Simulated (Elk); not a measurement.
# ZnSe (Stilleite) (F-43m) in Elk: band structure with TB-mBJ

Aim: the band structure of ZnSe (Stilleite) with TB-mBJ.

All numbers are computed with Elk 11.2.3 (patched build); they aren't measurements. Logs are shortened: lines on timing, memory, paths and dates and some standing lists are left out, and cuts for length are marked.

**Experimental background.**

“Alloy Disordering Effects on the Thermal Conductivity and Energy Gap Temperature Dependence of Cd1−xZnxSe Ternary Crystals Grown by the Bridgman Method”, 2023, pmc:10253836 reports, for a bulk crystal of ZnSe at 300 K: band gap 2.695 ± 0.003 eV (an exciton energy, a little under the gap).

The runs below are set against these values where they give the same quantity.

### 1 Starting point

The structure is cubic, space group F-43m (No. 216). Conventional cell: a = 5.668 Å, b = 5.668 Å, c = 5.668 Å, α = 90.00°, β = 90.00°, γ = 90.00°. Around Se (site symmetry -43m) lie 4 Zn at 2.45 Å. Around Zn (site symmetry -43m) lie 4 Se at 2.45 Å.

### 2 Band structure, TB-mBJ

The input, elk.in:

```
tasks
  0
  21

xctype
  100 208 12

rgkmax
  8.0

gmaxvr
  14.0

lmaxapw
  9

lmaxo
  8

nrmtscf
  1.5

nempty
  8

epsengy
  1e-05

maxscl
  120

stype
  3

swidth
  0.001837466

mixtype
  1

beta0
  0.15

metagga
  .true.

plot1d
  10 80
  0.0 0.0 0.0
  0.5 0.0 0.5
  0.5 0.25 0.75
  0.375 0.375 0.75
  0.0 0.0 0.0
  0.5 0.5 0.5
  0.625 0.25 0.625
  0.5 0.25 0.75
  0.5 0.5 0.5
  0.375 0.375 0.75

sppath
  './'

avec
  0.00000000000 5.35510589196 5.35510589196
  5.35510589196 0.00000000000 5.35510589196
  5.35510589196 5.35510589196 0.00000000000

atoms
  2
  'Se.in'
  1
  0.7500000000 0.7500000000 0.7500000000   0.000 0.000 0.000
  'Zn.in'
  1
  0.0000000000 0.0000000000 0.0000000000   0.000 0.000 0.000

ngridk
  8 8 8
```

The input, Se.in:

```
 'Se'                                       : spsymb
 'selenium'                                 : spname
  -34.0000                                  : spzn
   143935.2749                              : spmass
  0.342997E-06    2.1700    37.1314    500    : rminsp, rmt, rmaxsp, nrmt
  12                                        : nstsp
   1   0   1   2.00000  T                   : nsp, lsp, ksp, occsp, spcore
   2   0   1   2.00000  T
   2   1   1   2.00000  T
   2   1   2   4.00000  T
   3   0   1   2.00000  T
   3   1   1   2.00000  T
   3   1   2   4.00000  T
   3   2   2   4.00000  F
   3   2   3   6.00000  F
   4   0   1   2.00000  F
   4   1   1   2.00000  F
   4   1   2   2.00000  F
   1                                        : apword
    0.1500   0  F                           : apwe0, apwdm, apwve
   0                                        : nlx
   5                                        : nlorb
   0   2                                    : lorbl, lorbord
    0.1500   0  F                           : lorbe0, lorbdm, lorbve
    0.1500   1  F
   1   2                                    : lorbl, lorbord
    0.1500   0  F                           : lorbe0, lorbdm, lorbve
    0.1500   1  F
   2   2                                    : lorbl, lorbord
    0.1500   0  F                           : lorbe0, lorbdm, lorbve
    0.1500   1  F
   2   2                                    : lorbl, lorbord
    0.1500   0  F                           : lorbe0, lorbdm, lorbve
   -1.9444   0  T
   0   2                                    : lorbl, lorbord
    0.1500   0  F                           : lorbe0, lorbdm, lorbve
   -0.6402   0  T
```

The input, Zn.in:

```
 'Zn'                                       : spsymb
 'zinc'                                     : spname
  -30.0000                                  : spzn
   119233.3130                              : spmass
  0.365148E-06    2.1700    37.9880    500    : rminsp, rmt, rmaxsp, nrmt
  10                                        : nstsp
   1   0   1   2.00000  T                   : nsp, lsp, ksp, occsp, spcore
   2   0   1   2.00000  T
   2   1   1   2.00000  T
   2   1   2   4.00000  T
   3   0   1   2.00000  T
   3   1   1   2.00000  F
   3   1   2   4.00000  F
   3   2   2   4.00000  F
   3   2   3   6.00000  F
   4   0   1   2.00000  F
   1                                        : apword
    0.1500   0  F                           : apwe0, apwdm, apwve
   0                                        : nlx
   5                                        : nlorb
   0   2                                    : lorbl, lorbord
    0.1500   0  F                           : lorbe0, lorbdm, lorbve
    0.1500   1  F
   1   2                                    : lorbl, lorbord
    0.1500   0  F                           : lorbe0, lorbdm, lorbve
    0.1500   1  F
   2   2                                    : lorbl, lorbord
    0.1500   0  F                           : lorbe0, lorbdm, lorbve
    0.1500   1  F
   1   2                                    : lorbl, lorbord
    0.1500   0  F                           : lorbe0, lorbdm, lorbve
   -3.0221   0  T
   2   2                                    : lorbl, lorbord
    0.1500   0  F                           : lorbe0, lorbdm, lorbve
   -0.3778   0  T
```

Potentials or basis: APW+lo.

Command:

```sh
> OMP_NUM_THREADS=2 elk
```

INFO.OUT:

```text
┌─────────────────────────┐
│ Elk code version 11.2.3 │
└─────────────────────────┘

All units are atomic (Hartree, Bohr, etc.)

┌─────────────────────────────────────────────────┐
│ Ground-state run starting from atomic densities │
└─────────────────────────────────────────────────┘

Lattice vectors :
   0.000000000       5.355105892       5.355105892
   5.355105892       0.000000000       5.355105892
   5.355105892       5.355105892       0.000000000

Reciprocal lattice vectors :
 -0.5866536941      0.5866536941      0.5866536941
  0.5866536941     -0.5866536941      0.5866536941
  0.5866536941      0.5866536941     -0.5866536941

Unit cell volume      :    307.1384475
Brillouin zone volume :   0.8076169411

Muffin-tin inner radius fraction :   0.1000000000E-01

Nuclei treated as point charges

Species : 1 (Se)
 parameters loaded from : Se.in
 name : selenium
 nuclear charge    :   -34.00000000
 electronic charge :    34.00000000
 atomic mass :    143935.2749
 muffin-tin radius :    2.170000000
 number of radial points in muffin-tin :   1497
 inner part over the whole radius :   0.9969352966E-02
 number on inner part of muffin-tin    :    982
 approximate nuclear radius :   0.7785908700E-04
 number of mesh points to nuclear radius :    353
 atomic positions (lattice), magnetic fields (Cartesian) :
  1 :   0.00000000  0.00000000  0.00000000    0.00000000  0.00000000  0.00000000

Species : 2 (Zn)
 parameters loaded from : Zn.in
 name : zinc
 nuclear charge    :   -30.00000000
 electronic charge :    30.00000000
 atomic mass :    119233.3130
 muffin-tin radius :    2.170000000
 number of radial points in muffin-tin :   1497
 inner part over the whole radius :   0.9969352966E-02
 number on inner part of muffin-tin    :    982
 approximate nuclear radius :   0.7484757725E-04
 number of mesh points to nuclear radius :    349
 atomic positions (lattice), magnetic fields (Cartesian) :
  1 :   0.25000000  0.25000000  0.25000000    0.00000000  0.00000000  0.00000000

Total number of atoms per unit cell :    2
Total muffin-tin volume :    85.60473881
 ratio of muffin-tin to unit cell volume :   0.2787171047

Spin treatment :
 spin-unpolarised

Number of Bravais lattice symmetries :   48
Number of crystal symmetries         :   24
Crystal has no inversion symmetry
Complex Hermitian eigensolver will be used

k-point grid :      8     8     8
k-point offset :    0.000000000       0.000000000       0.000000000
k-point set is reduced with full crystal symmetry group
Total number of k-points :       43

Muffin-tin radius times maximum |G+k| :    8.000000000
 using average radius
Maximum |G+k| for APW functions       :    3.686635945
Maximum (1/2)|G+k|²                   :    6.795642294
Maximum |G| for potential and density :    16.00000000
Constant for pseudocharge density :    9
 order of it for each species :   16  16
 order of it for pair densities of each species (exact exchange by exxq0 0: 18) :   13  13
Radial integration step length :    1

G-vector grid sizes :     40    40    40
Number of G-vectors :    21187

Maximum angular momentum used for
 APW functions            :    9
 outer part of muffin-tin :    8
 inner part of muffin-tin :    2

Total nuclear charge    :   -64.00000000
Total core charge       :    30.00000000
Total valence charge    :    34.00000000
Total excess charge     :    0.000000000
Total electronic charge :    64.00000000

Effective Wigner radius, rₛ :    1.046377840

Number of empty states         :     16
Total number of valence states :     34
Total number of core states    :     30

Third-order local-orbitals added for an l without core states : T
Total number of local-orbitals :     42

Using Libxc version 7.0.0
Exchange-correlation functional :    100   208    12
 mgga_x_tb09; lda_c_pw
 gradient requirement :    6
 meta-GGA
 potential-only functional

Smearing type :    3
 Fermi-Dirac
Smearing width :   0.1837466000E-02
Effective electronic temperature (K) :    580.2258717

Mixing type :    1
 Adaptive linear mixing

Kohn-Sham potential initialised from atomic data

┌──────────────────────────────┐
│ Self-consistent loop started │
└──────────────────────────────┘

┌─────────────────┐
│ Loop number : 1 │
└─────────────────┘

Energies :
 Fermi                       :    -0.56861864395151
 sum of occupied eigenvalues :     -2642.7395149714
 electron kinetic            :      4436.8261695646
 core electron kinetic       :      3924.8608614594
 Coulomb                     :     -8596.3483868556
 Coulomb potential           :     -6589.8094805565
 nuclear-nuclear             :     -516.44290637244
 electron-nuclear            :     -9578.7642051942
 Madelung                    :     -5301.4436465773
 xc potential                :     -489.75620397953
 exchange                    :      0.0000000000000
 correlation                 :      0.0000000000000
 electron entropic           :    -0.42997777782646E-11
 total energy                :     -4159.5222172910

Density of states at Fermi energy :   0.5442983776E-07
 (states/Hartree/unit cell)

Estimated indirect band gap :   0.9637969528E-01
 from k-point 1 to k-point 1
Estimated direct band gap   :   0.9637969528E-01
 at k-point 1

Charges :
 core                        :    30.00000000
 valence                     :    34.00000000
 interstitial                :    1.585655558
 muffin-tins (core leakage)
  species : 1 (Se)
   atom 1                    :    33.82042248     (  0.5734757598E-04)
  species : 2 (Zn)
   atom 1                    :    28.59392196     (  0.1003464090E-03)
 total in muffin-tins        :    62.41434444
 total calculated charge     :    63.99992383
 total charge                :    64.00000000
 error                       :   0.7616870056E-04

Tran-Blaha '09 constant c :    1.480598093

┌─────────────────┐
│ Loop number : 2 │
└─────────────────┘

Energies :
 Fermi                       :    -0.19024394069968
 sum of occupied eigenvalues :     -2532.1969630361
 electron kinetic            :      4349.7921006860
 core electron kinetic       :      3906.2231226987
 Coulomb                     :     -8479.8622544360
 Coulomb potential           :     -6577.7318714132
 nuclear-nuclear             :     -516.44290637244
 electron-nuclear            :     -9358.4426780371
 Madelung                    :     -5190.9963187294
 xc potential                :     -304.25719230886
 exchange                    :      0.0000000000000
 correlation                 :      0.0000000000000
 electron entropic           :    -0.10635811563690E-10
 total energy                :     -4130.0701537500

Density of states at Fermi energy :   0.1548841326E-06
 (states/Hartree/unit cell)

Estimated indirect band gap :   0.6707219967E-01
 from k-point 1 to k-point 1
Estimated direct band gap   :   0.6707219967E-01
 at k-point 1

Charges :
 core                        :    30.00000000
 valence                     :    34.00000000
 interstitial                :    2.654452958
 muffin-tins (core leakage)
  species : 1 (Se)
   atom 1                    :    32.68718018     (  0.1435644126E-03)
  species : 2 (Zn)
   atom 1                    :    28.65836686     (  0.2147074794E-03)
 total in muffin-tins        :    61.34554704
 total calculated charge     :    63.99971143
 total charge                :    64.00000000
 error                       :   0.2885692710E-03

Tran-Blaha '09 constant c :    1.342507349

RMS change in Kohn-Sham potential (target) :    260.6798730     (   1000000.000    )
Absolute change in total energy (target)   :    29.45206354     (  0.1000000000E-05)

[... 19 loops left out; their totals and residuals stand in TOTENERGY.OUT and RMSDVS.OUT ...]

┌──────────────────┐
│ Loop number : 22 │
└──────────────────┘

Energies :
 Fermi                       :     0.18538656629465
 sum of occupied eigenvalues :     -2443.1413217987
 electron kinetic            :      4323.3186595612
 core electron kinetic       :      3904.6112923328
 Coulomb                     :     -8389.6156526592
 Coulomb potential           :     -6550.1899204042
 nuclear-nuclear             :     -516.44290637244
 electron-nuclear            :     -9206.1835160639
 Madelung                    :     -5114.5206924572
 xc potential                :     -216.27006095573
 exchange                    :      0.0000000000000
 correlation                 :      0.0000000000000
 electron entropic           :    -0.38501407851072E-11
 total energy                :     -4066.2969930981

Density of states at Fermi energy :   0.5442660082E-07
 (states/Hartree/unit cell)

Estimated indirect band gap :   0.1049182512
 from k-point 1 to k-point 1
Estimated direct band gap   :   0.1049182512
 at k-point 1

Charges :
 core                        :    30.00000000
 valence                     :    34.00000000
 interstitial                :    3.656730139
 muffin-tins (core leakage)
  species : 1 (Se)
   atom 1                    :    31.96377641     (  0.2424406300E-03)
  species : 2 (Zn)
   atom 1                    :    28.37949345     (  0.2718463159E-03)
 total in muffin-tins        :    60.34326986
 total calculated charge     :    63.99953085
 total charge                :    64.00000000
 error                       :   0.4691463342E-03

Tran-Blaha '09 constant c :    1.271834918

RMS change in Kohn-Sham potential (target) :   0.1776716209E-01 (   1000000.000    )
Absolute change in total energy (target)   :   0.7928479135E-06 (  0.1000000000E-05)

Convergence targets achieved

┌──────────────────┐
│ Loop number : 23 │
└──────────────────┘

Energies :
 Fermi                       :     0.18538655072857
 sum of occupied eigenvalues :     -2443.1413287853
 electron kinetic            :      4323.3186606448
 core electron kinetic       :      3904.6112949364
 Coulomb                     :     -8389.6156569729
 Coulomb potential           :     -6550.1899210407
 nuclear-nuclear             :     -516.44290637244
 electron-nuclear            :     -9206.1835239723
 Madelung                    :     -5114.5206964525
 xc potential                :     -216.27006838945
 exchange                    :      0.0000000000000
 correlation                 :      0.0000000000000
 electron entropic           :    -0.38501412165245E-11
 total energy                :     -4066.2969963281

Density of states at Fermi energy :   0.5442660286E-07
 (states/Hartree/unit cell)

Estimated indirect band gap :   0.1049182426
 from k-point 1 to k-point 1
Estimated direct band gap   :   0.1049182426
 at k-point 1

Charges :
 core                        :    30.00000000
 valence                     :    34.00000000
 interstitial                :    3.656730027
 muffin-tins (core leakage)
  species : 1 (Se)
   atom 1                    :    31.96377638     (  0.2424406169E-03)
  species : 2 (Zn)
   atom 1                    :    28.37949359     (  0.2718463043E-03)
 total in muffin-tins        :    60.34326997
 total calculated charge     :    63.99953085
 total charge                :    64.00000000
 error                       :   0.4691463170E-03

Tran-Blaha '09 constant c :    1.271834927

┌──────────────────────────────┐
│ Self-consistent loop stopped │
└──────────────────────────────┘

Warning : core states of species 1 leak from the muffin-tin :   0.2424406169E-03

Warning : core states of species 2 leak from the muffin-tin :   0.2718463043E-03

Wrote STATE.OUT
```

Wall time 2.4 min (2 threads of Arm Neoverse V2, shared host); peak memory 0.18 GiB.

What came out:

```yaml
Band_gap_on_the_k_mesh: 2.85 eV, direct
Band_gap_along_the_path: 2.86 eV, direct
```

Levels at the corners of the path, in eV from the valence-band top:
```csv
point,band 13,band 14,band 15,band 16,band 17,band 18,band 19,band 20,band 21,band 22
Γ,-5.86,-5.86,0.00,0.00,0.00,2.86,6.68,6.68,6.68,11.35
X,-5.81,-5.68,-4.22,-1.98,-1.98,3.88,4.39,11.82,12.49,12.49
W,-5.88,-5.58,-4.10,-2.53,-2.37,6.12,6.52,8.01,8.34,13.01
K,-5.84,-5.62,-4.15,-2.80,-1.62,4.51,6.42,9.77,10.04,10.81
Γ,-5.86,-5.86,0.00,0.00,0.00,2.86,6.68,6.68,6.68,11.35
L,-5.84,-5.72,-4.71,-0.77,-0.77,3.80,7.09,7.09,9.64,12.14
U,-5.84,-5.62,-4.15,-2.80,-1.62,4.51,6.42,9.77,10.04,10.81
W,-5.88,-5.58,-4.10,-2.53,-2.37,6.12,6.52,8.01,8.34,13.01
L,-5.84,-5.72,-4.71,-0.77,-0.77,3.80,7.09,7.09,9.64,12.14
K,-5.84,-5.62,-4.15,-2.80,-1.62,4.51,6.42,9.77,10.04,10.81
```

Caveat: this is a model potential without an energy functional, so only levels have meaning; some core charge leaks from the spheres.

### 3 Comparison with measurements

Step 2. Against the measured gap of ZnSe, 2.695 eV (an exciton energy, a little under the gap; 300 K; “Alloy Disordering Effects on the Thermal Conductivity and Energy Gap Temperature Dependence of Cd1−xZnxSe Ternary Crystals Grown by the Bridgman Method”, 2023, pmc:10253836), the calculated 2.86 eV is off by +0.16 eV. Spin-orbit coupling on Se is left out. The value is that of TB-mBJ, without temperature or zero-point motion.
